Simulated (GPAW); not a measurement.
# Ti3Si (Fm-3m) in GPAW: notebook, part 3 of 3

GPAW 26.7.0. The steps go on from the part before.

## (6) Relaxation of cell and atoms, PBEsol+D3(BJ)+ATM

run.py

```python
from ase import Atoms
from ase.calculators.mixing import SumCalculator
from ase.filters import FrechetCellFilter
from ase.io import write
from ase.optimize import BFGS
from dftd3.ase import DFTD3
from gpaw import GPAW, PW, setup_paths

setup_paths.insert(0, '.')

atoms = Atoms(['Ti', 'Ti', 'Ti', 'Si'],
              cell=[[0.0, 3.144356, 3.144356],
                    [3.144356, 0.0, 3.144356],
                    [3.144356, 3.144356, 0.0]],
              scaled_positions=[[0.0, 0.0, 0.0],
                                [0.25, 0.25, 0.25],
                                [0.75, 0.75, 0.75],
                                [0.5, 0.5, 0.5]],
              pbc=True)

calc = GPAW(mode=PW(600),
            xc='PBEsol',
            kpts={'size': (7, 7, 7), 'gamma': True},
            occupations={'name': 'fermi-dirac', 'width': 0.05},
            nbands=38,
            convergence={'density': 1e-05, 'forces': 0.0001},
            maxiter=150,
            txt='gpaw.txt')
atoms.calc = SumCalculator([calc, DFTD3(damping='d3bj', params_tweaks=dict(method='pbesol', atm=True))])
opt = BFGS(FrechetCellFilter(atoms), trajectory='relax.traj', logfile='-')
done = opt.run(fmax=0.02, steps=60)
calc.write('gs.gpw')
write('result.traj', atoms)
print('Converged:', done)
print('Cell:', atoms.cell.cellpar().round(4))
print('Volume:', round(atoms.get_volume(), 4))
print(atoms.get_scaled_positions().round(5))
```

Potentials or basis: PAW data sets generated in the run's folder for this functional, pw.

Command:

```console
> gpaw-setup -f PBEsol Si Ti
> OMP_NUM_THREADS=1 python run.py
```

gpaw.txt:

```text
__  _  _
 | _ |_)|_||  |
 |__||  | ||/\| - 26.7.0

Input parameters:
  mode=PW(ecut=600.0),
  convergence={'density': 1e-05, 'forces': 0.0001},
  kpts=MonkhorstPack(size=(7, 7, 7), gamma=True),
  maxiter=150,
  nbands=38,
  occupations=Occupations(name='fermi-dirac', width=0.05),
  xc=XC(name='PBEsol')

Diagonalizing LCAO Hamiltonian
Converting LCAO to pw mode

                     Ti

                Si

            Ti

       Ti

Atoms  # Å, Bohr magnetons
|   | symbol |        x |        y |        z |    initial magnetic moments |
|---|--------|----------|----------|----------|-----------------------------|
| 0 |     Ti | 0.000000 | 0.000000 | 0.000000 | ( 0.0000,  0.0000,  0.0000) |
| 1 |     Ti | 1.572178 | 1.572178 | 1.572178 | ( 0.0000,  0.0000,  0.0000) |
| 2 |     Ti | 4.716534 | 4.716534 | 4.716534 | ( 0.0000,  0.0000,  0.0000) |
| 3 |     Si | 3.144356 | 3.144356 | 3.144356 | ( 0.0000,  0.0000,  0.0000) |

Unit cell  # Å
| periodic |        x |        y |        z |  lengths |    angles |
|----------|----------|----------|----------|----------|-----------|
|      yes | 0.000000 | 3.144356 | 3.144356 | 4.446791 | 60.000000 |
|      yes | 3.144356 | 0.000000 | 3.144356 | 4.446791 | 60.000000 |
|      yes | 3.144356 | 3.144356 | 0.000000 | 4.446791 | 60.000000 |

Number of symmetries: 48
Symmetry operations  # r_c * U_cc + t_c -> r_c
|    | kind |            matrix            |
|----|------|------------------------------|
|  0 |  σ   |  1, 0, 0,  1, 0,-1,  1,-1, 0 |
|  1 |  C2  |  1, 0, 0,  1,-1, 0,  1, 0,-1 |
|  2 |  E   |  1, 0, 0,  0, 1, 0,  0, 0, 1 |
|  3 |  σ   |  1, 0, 0,  0, 0, 1,  0, 1, 0 |
|  4 |  C4  |  1, 0,-1,  1, 0, 0,  1,-1, 0 |
|  5 |  S6  |  1, 0,-1,  1,-1, 0,  1, 0, 0 |
|  6 |  σ   |  1, 0,-1,  0, 1,-1,  0, 0,-1 |
|  7 |  C3  |  1, 0,-1,  0, 0,-1,  0, 1,-1 |
|  8 |  S6  |  1,-1, 0,  1, 0, 0,  1, 0,-1 |
[... 259 lines left out ...]
Atoms  # Å, Bohr magnetons
|   | symbol |        x |        y |        z |    initial magnetic moments |
|---|--------|----------|----------|----------|-----------------------------|
| 0 |     Ti | 0.000000 | 0.000000 | 0.000000 | ( 0.0000,  0.0000,  0.0000) |
[... 262 lines left out ...]
|  0.000000 |  0.000000 | 0.023702 |

Forces  # eV/Ang
|        x |        y |        z |
|----------|----------|----------|
| -0.00000 | -0.00000 |  0.00000 |  # Ti   0
| -0.00000 |  0.00000 |  0.00000 |  # Ti   1
|  0.00000 | -0.00000 |  0.00000 |  # Ti   2
| -0.00000 |  0.00000 | -0.00000 |  # Si   3
[... 11 lines left out ...]
Atoms  # Å, Bohr magnetons
|   | symbol |        x |        y |        z |    initial magnetic moments |
|---|--------|----------|----------|----------|-----------------------------|
| 0 |     Ti | 0.000000 | 0.000000 | 0.000000 | ( 0.0000,  0.0000,  0.0000) |
| 1 |     Ti | 1.531262 | 1.531262 | 1.531262 | ( 0.0000,  0.0000,  0.0000) |
| 2 |     Ti | 4.593786 | 4.593786 | 4.593786 | ( 0.0000,  0.0000,  0.0000) |
| 3 |     Si | 3.062524 | 3.062524 | 3.062524 | ( 0.0000,  0.0000,  0.0000) |

Unit cell  # Å
| periodic |         x |         y |        z |  lengths |    angles |
|----------|-----------|-----------|----------|----------|-----------|
|      yes | -0.000000 |  3.062524 | 3.062524 | 4.331063 | 60.000000 |
|      yes |  3.062524 | -0.000000 | 3.062524 | 4.331063 | 60.000000 |
|      yes |  3.062524 |  3.062524 | 0.000000 | 4.331063 | 60.000000 |

Number of symmetries: 48
Symmetry operations  # r_c * U_cc + t_c -> r_c
|    | kind |            matrix            |
|----|------|------------------------------|
|  0 |  σ   |  1, 0, 0,  1, 0,-1,  1,-1, 0 |
|  1 |  C2  |  1, 0, 0,  1,-1, 0,  1, 0,-1 |
|  2 |  E   |  1, 0, 0,  0, 1, 0,  0, 0, 1 |
|  3 |  σ   |  1, 0, 0,  0, 0, 1,  0, 1, 0 |
|  4 |  C4  |  1, 0,-1,  1, 0, 0,  1,-1, 0 |
|  5 |  S6  |  1, 0,-1,  1,-1, 0,  1, 0, 0 |
|  6 |  σ   |  1, 0,-1,  0, 1,-1,  0, 0,-1 |
|  7 |  C3  |  1, 0,-1,  0, 0,-1,  0, 1,-1 |
|  8 |  S6  |  1,-1, 0,  1, 0, 0,  1, 0,-1 |
[... 258 lines left out ...]
Atoms  # Å, Bohr magnetons
|   | symbol |        x |        y |        z |    initial magnetic moments |
|---|--------|----------|----------|----------|-----------------------------|
| 0 |     Ti | 0.000000 | 0.000000 | 0.000000 | ( 0.0000,  0.0000,  0.0000) |
| 1 |     Ti | 1.533898 | 1.533898 | 1.533898 | ( 0.0000,  0.0000,  0.0000) |
| 2 |     Ti | 4.601694 | 4.601694 | 4.601694 | ( 0.0000,  0.0000,  0.0000) |
| 3 |     Si | 3.067796 | 3.067796 | 3.067796 | ( 0.0000,  0.0000,  0.0000) |

Unit cell  # Å
| periodic |         x |         y |        z |  lengths |    angles |
|----------|-----------|-----------|----------|----------|-----------|
|      yes | -0.000000 |  3.067796 | 3.067796 | 4.338518 | 60.000000 |
|      yes |  3.067796 | -0.000000 | 3.067796 | 4.338518 | 60.000000 |
|      yes |  3.067796 |  3.067796 | 0.000000 | 4.338518 | 60.000000 |

Number of symmetries: 48
Symmetry operations  # r_c * U_cc + t_c -> r_c
|    | kind |            matrix            |
|----|------|------------------------------|
|  0 |  σ   |  1, 0, 0,  1, 0,-1,  1,-1, 0 |
|  1 |  C2  |  1, 0, 0,  1,-1, 0,  1, 0,-1 |
|  2 |  E   |  1, 0, 0,  0, 1, 0,  0, 0, 1 |
|  3 |  σ   |  1, 0, 0,  0, 0, 1,  0, 1, 0 |
|  4 |  C4  |  1, 0,-1,  1, 0, 0,  1,-1, 0 |
|  5 |  S6  |  1, 0,-1,  1,-1, 0,  1, 0, 0 |
|  6 |  σ   |  1, 0,-1,  0, 1,-1,  0, 0,-1 |
|  7 |  C3  |  1, 0,-1,  0, 0,-1,  0, 1,-1 |
|  8 |  S6  |  1,-1, 0,  1, 0, 0,  1, 0,-1 |
[... 239 lines left out ...]
Forces  # eV/Ang
|        x |        y |        z |
|----------|----------|----------|
|  0.00000 | -0.00000 | -0.00000 |  # Ti   0
|  0.00000 | -0.00000 | -0.00000 |  # Ti   1
| -0.00000 |  0.00000 |  0.00000 |  # Ti   2
|  0.00000 |  0.00000 |  0.00000 |  # Si   3

# Writing to gs.gpw (mode='')
```

stdout:

```text
Step          Energy          fmax
BFGS:    0      -30.742257        0.972512
BFGS:    1      -30.777506        0.844419
BFGS:    2      -30.868629        0.068580
BFGS:    3      -30.870538        0.004117
Converged: True
Cell: [ 4.3385  4.3385  4.3385 60.     60.     60.    ]
Volume: 57.7443
[[0.   0.   0.  ]
 [0.25 0.25 0.25]
 [0.75 0.75 0.75]
 [0.5  0.5  0.5 ]]
```

Run time: 2.3 min. Hardware: 1 thread of Arm Neoverse V2, shared host; peak memory 0.26 GiB.

What came out:

```
Free energy                            : -30.9036 eV
Relaxed volume                         : 14.44 Å³/atom
Relaxed cell                           : a = 4.339 Å, b = 4.339 Å, c = 4.339 Å, α = 60.00°, β = 60.00°, γ = 60.00°
Space group after relaxing (to 0.05 Å) : Fm-3m (No. 225)
Energy gained by relaxing              : 32.1 meV/atom
Ionic steps                            : 4
Pressure after relaxing                : 0.0 GPa
Band gap on the k mesh                 : none (metal or under the smearing width)
Dispersion energy per atom             : -0.560 eV
```

The path:
| step | energy change (eV) | largest force (eV/Å) | pressure (GPa) | volume (Å³) |
| --- | --- | --- | --- | --- |
| 1 | 0.0000 | 0.0000 | -10.02 | 62.18 |
| 2 | -0.0352 | 0.0000 | -8.79 | 61.53 |
| 3 | -0.1264 | 0.0000 | 0.77 | 57.45 |
| 4 | -0.1283 | 0.0000 | -0.05 | 57.74 |

Final structure:
```
Ti Si
1.0
     0.00000    3.06780    3.06780
     3.06780    0.00000    3.06780
     3.06780    3.06780    0.00000
Ti Si
3 1
Direct
  0.00000 0.00000 0.00000
  0.25000 0.25000 0.25000
  0.75000 0.75000 0.75000
  0.50000 0.50000 0.50000
```

Levels at points of the mesh, in eV from the Fermi level:
| k point | band 16 | band 17 | band 18 | band 19 | band 20 | band 21 | band 22 | band 23 | band 24 | band 25 |
| --- | --- | --- | --- | --- | --- | --- | --- | --- | --- | --- |
| (0.00, 0.00, 0.00) | -2.90 | -2.25 | -2.25 | 0.00 | 0.00 | 0.00 | 2.49 | 2.49 | 2.49 | 2.76 |

Caveat: the real-space grid changes only in steps as the cell moves; pairwise dispersion overbinds metals, which lowers pressure and volume.

## (7) Relaxation of cell and atoms, PBEsol+D4

Edit run.py of step 6 so:

```diff
@@ -5,3 +5,3 @@
 from ase.optimize import BFGS
-from dftd3.ase import DFTD3
+from dftd4.ase import DFTD4
 from gpaw import GPAW, PW, setup_paths
@@ -28,3 +28,3 @@
             txt='gpaw.txt')
-atoms.calc = SumCalculator([calc, DFTD3(damping='d3bj', params_tweaks=dict(method='pbesol', atm=True))])
+atoms.calc = SumCalculator([calc, DFTD4(method='pbesol')])
 opt = BFGS(FrechetCellFilter(atoms), trajectory='relax.traj', logfile='-')
```

Command:

```console
> gpaw-setup -f PBEsol Si Ti
> OMP_NUM_THREADS=1 python run.py
```

It took 4.2 min on 1 thread of Arm Neoverse V2, shared host; peak memory 0.3 GiB.

It converged, with:

| Property | Result |
| --- | --- |
| Free energy | -29.3740 eV |
| Relaxed volume | 14.79 Å³/atom |
| Relaxed cell | a = 4.373 Å, b = 4.373 Å, c = 4.373 Å, α = 60.00°, β = 60.00°, γ = 60.00° |
| Space group after relaxing (to 0.05 Å) | Fm-3m (No. 225) |
| Energy gained by relaxing | 13.4 meV/atom |
| Ionic steps | 4 |
| Pressure after relaxing | 0.0 GPa |
| Band gap on the k mesh | none (metal or under the smearing width) |
| Dispersion energy per atom | -0.168 eV |

The path:
| step | energy change (eV) | largest force (eV/Å) | pressure (GPa) | volume (Å³) |
| --- | --- | --- | --- | --- |
| 1 | 0.0000 | 0.0000 | -6.73 | 62.18 |
| 2 | -0.0154 | 0.0000 | -5.87 | 61.74 |
| 3 | -0.0524 | 0.0000 | 0.33 | 59.01 |
| 4 | -0.0534 | 0.0000 | -0.01 | 59.14 |

Final structure:
```yaml
crystal:
  lattice:
    - [0.00000, 3.09236, 3.09236]
    - [3.09236, 0.00000, 3.09236]
    - [3.09236, 3.09236, 0.00000]
  atoms:
    - { symbol: Ti, position: [0.00000, 0.00000, 0.00000] }
    - { symbol: Ti, position: [0.25000, 0.25000, 0.25000] }
    - { symbol: Ti, position: [0.75000, 0.75000, 0.75000] }
    - { symbol: Si, position: [0.50000, 0.50000, 0.50000] }
```

Levels at points of the mesh, in eV from the Fermi level:
```csv
k point,band 16,band 17,band 18,band 19,band 20,band 21,band 22,band 23,band 24,band 25
"(0.00, 0.00, 0.00)",-2.84,-2.16,-2.16,-0.01,-0.01,-0.01,2.42,2.42,2.42,2.53
```

Caveat: the real-space grid changes only in steps as the cell moves; pairwise dispersion overbinds metals, which lowers pressure and volume.

## (8) The runs side by side

```csv
level,cell,target pressure,gap on the mesh (eV),pressure (GPa),relaxed volume (Å³/atom)
PBEsol,relaxed to 30 GPa,30 GPa,none,30.2,-
PBEsol,relaxed,-,none,0.2,14.94
PBEsol+D3,relaxed,-,none,0.0,14.47
PBEsol+D3(BJ),relaxed,-,none,-0.1,14.31
PBEsol+D3(BJ)+ATM,relaxed,-,none,0.0,14.44
PBEsol+D4,relaxed,-,none,0.0,14.79
```

Alike in all rows: task relaxation of cell and atoms; potentials or basis PAW data sets generated in the run's folder for this functional, pw; no spin polarisation; k mesh 7 × 7 × 7; cutoff (eV) 600; smearing fermi-dirac 0.05 eV.

Caveats: the real-space grid changes only in steps as the cell moves; pairwise dispersion overbinds metals, which lowers pressure and volume (some runs); the volume moved by over 15 % at a fixed basis, so the end points are rough (some runs).

Total energies depend on the potentials used, so only differences within one code and one set of settings carry meaning.
